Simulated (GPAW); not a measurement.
# TiO (P-6m2) in GPAW: a series of runs

Runs on TiO. Level: LDA+U. Tasks: G0W0 quasiparticle levels.

Program: GPAW 26.7.0. These are calculated values, not measurements. Logs are shortened: lines on timing, memory, paths and dates and some standing lists are left out, and cuts for length are marked. The log counts tension as positive stress, the text compression.

## 1. Starting point

It takes space group P-6m2 (No. 187, hexagonal). Conventional cell: a = 3.031 Å, b = 3.031 Å, c = 3.238 Å, α = 90.00°, β = 90.00°, γ = 120.00°. Around Ti (site symmetry -6m2) lie 6 O at 2.38 Å. O (site symmetry -6m2) has 6 Ti at 2.38 Å as nearest neighbours.

## 2. G0W0 quasiparticle levels, LDA+U

run.py

```python
import json
import numpy as np
from ase.dft.bandgap import bandgap
from ase.io import read, write
from gpaw import GPAW, PW
from gpaw.response.g0w0 import G0W0

atoms = read('TiO.xyz')

calc = GPAW(mode=PW(650),
            xc='LDA',
            kpts={'size': (5, 5, 4), 'gamma': True},
            occupations={'name': 'fermi-dirac', 'width': 0.001},
            setups={'Ti': ':d,4.0'},
            nbands=19,
            convergence={'density': 1e-06},
            maxiter=150,
            txt='gpaw.txt')
atoms.calc = calc
energy = atoms.get_potential_energy()
calc.write('gs.gpw')
write('result.traj', atoms)
print(f'Energy: {energy:.6f} eV')
print('Fermi level:', round(calc.get_fermi_level(), 4), 'eV')
print(f'Gap: {bandgap(calc)[0]:.4f} eV, direct: {bandgap(calc, direct=True)[0]:.4f} eV')

calc.diagonalize_full_hamiltonian(nbands=111)
calc.write('full.gpw', mode='all')

ibz = calc.get_ibz_k_points()
gap, vbm, cbm = bandgap(calc, output=None)
gap, direct, _ = bandgap(calc, direct=True, output=None)
gamma = int(np.abs(ibz).sum(1).argmin())
kpts = sorted({gamma, vbm[1], cbm[1], direct[1]})
gw = G0W0(calc='full.gpw',
          filename='gw',
          ecut=150,
          ecut_extrapolation=True,
          relbands=(-4, 4),
          kpts=kpts,
          integrate_gamma='WS',
          ppa=True)
gw.calculate()
results = {mode: {key: np.asarray(r[key]).tolist() for key in ['f', 'eps', 'vxc', 'exx', 'sigma', 'Z', 'qp', 'sigma_eskn']}
           for mode, r in gw.all_results.items()}
json.dump({'kpts': ibz[kpts].tolist(), 'results': results}, open('gw.json', 'w'))
for mode, r in results.items():
    f, qp = np.array(r['f']), np.array(r['qp'])
    print(mode, 'quasiparticle energies (eV):')
    print(qp.round(3))
    print(mode, 'gap:', round(qp[f < 0.5].min() - qp[f > 0.5].max(), 4), 'eV')
```

TiO.xyz

```xyz
2
Lattice="3.0310000000 0.0000000000 0.0000000000 -1.5155000000 2.6249229989 0.0000000000 0.0000000000 0.0000000000 3.2377000000" Properties=species:S:1:pos:R:3 pbc="T T T"
Ti     1.5155000002      0.8749743329      0.0000000000
O      0.0000000000      0.0000000000      1.6188500000
```

Potentials or basis: the program's PAW data sets (release 1.2.1) made for this functional, pw.

Command:

```sh
> OMP_NUM_THREADS=1 python run.py
```

gpaw.txt:

```text
__  _  _
 | _ |_)|_||  |
 |__||  | ||/\| - 26.7.0

Input parameters:
  mode=PW(ecut=650.0),
  convergence={'density': 1e-06},
  kpts=MonkhorstPack(size=(5, 5, 4), gamma=True),
  maxiter=150,
  nbands=19,
  occupations=Occupations(name='fermi-dirac', width=0.001),
  setups={'Ti': ':d,4.0'},
  xc=XC(name='LDA')

Diagonalizing LCAO Hamiltonian
Converting LCAO to pw mode

       O

            Ti

Atoms  # Å, Bohr magnetons
|   | symbol |        x |        y |        z |    initial magnetic moments |
|---|--------|----------|----------|----------|-----------------------------|
| 0 |     Ti | 1.515500 | 0.874974 | 0.000000 | ( 0.0000,  0.0000,  0.0000) |
| 1 |      O | 0.000000 | 0.000000 | 1.618850 | ( 0.0000,  0.0000,  0.0000) |

Unit cell  # Å
| periodic |         x |        y |        z |  lengths |     angles |
|----------|-----------|----------|----------|----------|------------|
|      yes |  3.031000 | 0.000000 | 0.000000 | 3.031000 |  90.000000 |
|      yes | -1.515500 | 2.624923 | 0.000000 | 3.031000 |  90.000000 |
|      yes |  0.000000 | 0.000000 | 3.237700 | 3.237700 | 120.000000 |

Number of symmetries: 12
Symmetry operations  # r_c * U_cc + t_c -> r_c
|    | kind |            matrix            |
|----|------|------------------------------|
|  0 |  σ   |  1, 1, 0,  0,-1, 0,  0, 0, 1 |
|  1 |  C2  |  1, 1, 0,  0,-1, 0,  0, 0,-1 |
|  2 |  E   |  1, 0, 0,  0, 1, 0,  0, 0, 1 |
|  3 |  σ   |  1, 0, 0,  0, 1, 0,  0, 0,-1 |
|  4 |  C3  |  0, 1, 0, -1,-1, 0,  0, 0, 1 |
|  5 |  S3  |  0, 1, 0, -1,-1, 0,  0, 0,-1 |
|  6 |  σ   |  0,-1, 0, -1, 0, 0,  0, 0, 1 |
|  7 |  C2  |  0,-1, 0, -1, 0, 0,  0, 0,-1 |
|  8 |  σ   | -1, 0, 0,  1, 1, 0,  0, 0, 1 |
|  9 |  C2  | -1, 0, 0,  1, 1, 0,  0, 0,-1 |
| 10 |  C3  | -1,-1, 0,  1, 0, 0,  0, 0, 1 |
| 11 |  S3  | -1,-1, 0,  1, 0, 0,  0, 0,-1 |

BZ-sampling:
  Number of BZ points: 100
  Number of IBZ points: 15

  Monkhorst-Pack size: [5, 5, 4]
  Monkhorst-Pack shift: [0.0, 0.0, 0.125]

K-points  # in reciprocal-cell coordinates
|     |                                coordinates |     weight |
|-----|--------------------------------------------|------------|
|   0 | (  0.00000000,   0.00000000,   0.00000000) | 0.01000000 |
|   1 | (  0.00000000,   0.00000000,   0.25000000) | 0.02000000 |
|   2 | (  0.00000000,   0.00000000,   0.50000000) | 0.01000000 |
|   3 | (  0.20000000,   0.00000000,   0.00000000) | 0.06000000 |
|   4 | (  0.20000000,   0.00000000,   0.25000000) | 0.12000000 |
|   5 | (  0.20000000,   0.00000000,   0.50000000) | 0.06000000 |
|   6 | (  0.40000000,  -0.20000000,   0.00000000) | 0.06000000 |
|   7 | (  0.40000000,  -0.20000000,   0.25000000) | 0.12000000 |
|   8 | (  0.40000000,  -0.20000000,   0.50000000) | 0.06000000 |
|   9 | (  0.40000000,   0.00000000,   0.00000000) | 0.06000000 |
| ... |                                            |            |
|  14 | (  0.40000000,   0.40000000,   0.50000000) | 0.06000000 |

Plane wave coefficients: 998
Cutoff: 650.0 eV

Spin-components: 1 (collinear spins)
Bands:           19
Projectors:      11
Spin-degeneracy: 2
Datatype:        complex128

Density:
  Valence electrons: 18.0
  Components: 1
  Grid points: [18 18 20]
  Charge: 0.0  # |e|

Potential:
  Grid points: [18 18 20]

species:
  Ti:
    name:    Titanium
    Z:       22.0
    valence: 12
    core:    10
    charge:  0.0  # [|e|]
    Hubbard: {U: 4.0,  # eV
              l: 2,
              scale: True}
    compensation charges:
      type: gauss
      rc: 0.38  # [Å]
      lmax: 2
    cutoffs:
      filter: 2.23  # [Å]
      core: 1.02  # [Å]
    projectors
    | kind |    occ | energy [eV] | rcut [Å] |
    |------|--------|-------------|----------|
    |   3s |  2.000 |     -62.257 |    1.270 |
    |   4s |  2.000 |      -4.593 |    1.270 |
    |   3p |  6.000 |     -38.791 |    1.058 |
    |   4p |  0.000 |      -1.536 |    1.058 |
    |   3d |  2.000 |      -4.463 |    1.058 |
    |    d |        |      22.748 |    1.058 |

    Using partial waves for Ti as LCAO basis

  O:
    name:    Oxygen
    Z:       8.0
    valence: 6
    core:    2
    charge:  0.0  # [|e|]
    compensation charges:
      type: gauss
      rc: 0.21  # [Å]
      lmax: 2
    cutoffs:
      filter: 1.17  # [Å]
      core: 0.83  # [Å]
    projectors
    | kind |    occ | energy [eV] | rcut [Å] |
    |------|--------|-------------|----------|
    |   2s |  2.000 |     -23.752 |    0.688 |
    |   2p |  4.000 |      -9.195 |    0.598 |
    |    s |        |       3.459 |    0.688 |
    |    p |        |      18.016 |    0.598 |
    |    d |        |       0.000 |    0.619 |

    Using partial waves for O as LCAO basis

Reference energy: -25201.857128  # eV

eigensolver:
  PPCG
  Converge bands: occupied
  niter=2

density mixing:
  MSR1-Mixer
  Pratt-step length: 0.05
  Maximum mixing coefficient: 0.75
  Old densities: 10
  SVD Regularization: 0.005
  Good broyden scale: 1.0
  Trust region scale: 1.0
  Backstep threshold: 4.0
  History deletion threshold: 6.0
  Fourier metric: weight=20.0, sigma=0.015

occupation numbers:
  Fermi-Dirac:
    width: 0.0010  # eV

poisson solver:
  ecut: 5200.0  # eV

xc functional:
  name: None

convergence criteria:
- Maximum integral of absolute [dens]ity change: 1e-06 electrons / valence electron
- Maximum [total energy] change in last 3 cyles: 0.0005 eV / valence electron
- Maximum integral of absolute [eigenst]ate change: 4e-08 eV^2 / valence electron
maximum number of iterations: 150

SCF iterations
|iter     | |      energy | eigst |  dens |
|---------|-|-------------|-------|-------|
|iter:   1| |  -15.870821 | +0.11 |       |
|iter:   2| |  -15.301920 | -2.40 | -0.94 |
|iter:   3| |  -14.308867 | -1.39 | -1.01 |
|iter:   4| |  -14.321536 | -2.69 | -1.53 |
|iter:   5| |  -14.358563 | -3.43 | -1.74 |
|iter:   6| |  -14.368400 | -3.49 | -2.15 |
|iter:   7| |  -14.370620 | -4.42 | -2.62 |
|iter:   8| |  -14.371268c| -4.58 | -3.03 |
|iter:   9| |  -14.371382c| -5.20 | -3.46 |
|iter:  10| |  -14.371386c| -6.81 | -3.83 |
|iter:  11| |  -14.371386c| -7.68c| -4.52 |
|iter:  12| |  -14.371386c| -8.99c| -5.32 |
|iter:  13| |  -14.371386c| -9.31c| -6.05c|

Converged in 13 steps
Energy contributions relative to reference atoms: (reference = -25201.857128)

Energy contributions:
  Kinetic:          -7.347108
  Coulomb:           1.854852
  Zero:              0.270988
  External:          0.000000
  Xc:               -9.150118
  Entropy:          -0.000000
  Spinorbit:         0.000000
  ----------------------------
  Free energy:     -14.371386
  Extrapolated:    -14.371386

dipole moment: (-1.678378, -8.850859, -10.398977)  # |e|*Ang

Fermi level: 8.190
Eigenvalues  # (at kpt = [0.000, 0.000, 0.000])
| band index |      eig [eV] | occ [0-2] |
|------------|---------------|-----------|
|          0 |       -50.443 |     2.000 |
|          1 |       -26.920 |     2.000 |
|          2 |       -26.734 |     2.000 |
|          3 |       -26.734 |     2.000 |
|          4 |       -11.359 |     2.000 |
|          5 |         3.488 |     2.000 |
[... 9 lines left out ...]
|         15 |        21.714 |     0.000 |
|         16 |        23.376 |     0.000 |
|        ... |               |           |
|         18 |        25.483 |     0.000 |

Gap: 0.271 eV
Transition (v -> c):
  (s=0, k=2, n=8, [0.00, 0.00, 0.50]) -> (s=0, k=6, n=9, [0.40, -0.20, 0.00])
Direct/indirect transitions are different
Direct gap: 0.307 eV
Transition at: (s=0, k=2, n=8, [0.00, 0.00, 0.50])
# Writing to gs.gpw (mode='')

Matrix size: 998x998
# Writing to full.gpw (mode='all')
```

Wall time 5.9 min (1 thread of Arm Neoverse V1, shared host); peak memory 0.39 GiB.

Results:

```yaml
Free_energy: -14.3714 eV
Band_gap_on_the_k_mesh_mean-field_level: 0.27 eV, indirect (least direct gap 0.31 eV)
Quasiparticle_gap: 0.24 eV
Least_direct_quasiparticle_gap: 0.29 eV
```

Levels at points of the mesh, in eV from the valence-band top:
```tsv
k point	band 5	band 6	band 7	band 8	band 9	band 10	band 11	band 12	band 13	band 14
(0.00, 0.00, 0.00)	-19.34	-4.50	-3.79	-3.79	-2.53	0.37	1.22	1.23	2.59	2.59
(0.00, 0.00, 0.50)	-18.81	-7.53	-3.50	-3.50	0.00	0.31	0.31	2.54	2.54	5.03
```

Caveat: the k mesh is coarse (spacing up to 0.49 Å⁻¹), so the values aren't converged; the quasiparticle gap is taken among the few k points that were corrected; the long-wavelength limit can be off by several per cent where d states take part; response on these states lacks terms of the Hamiltonian; an odd mesh through Γ misses points on the zone boundary, where band edges often lie.

(Continued in part 2 of 2.)
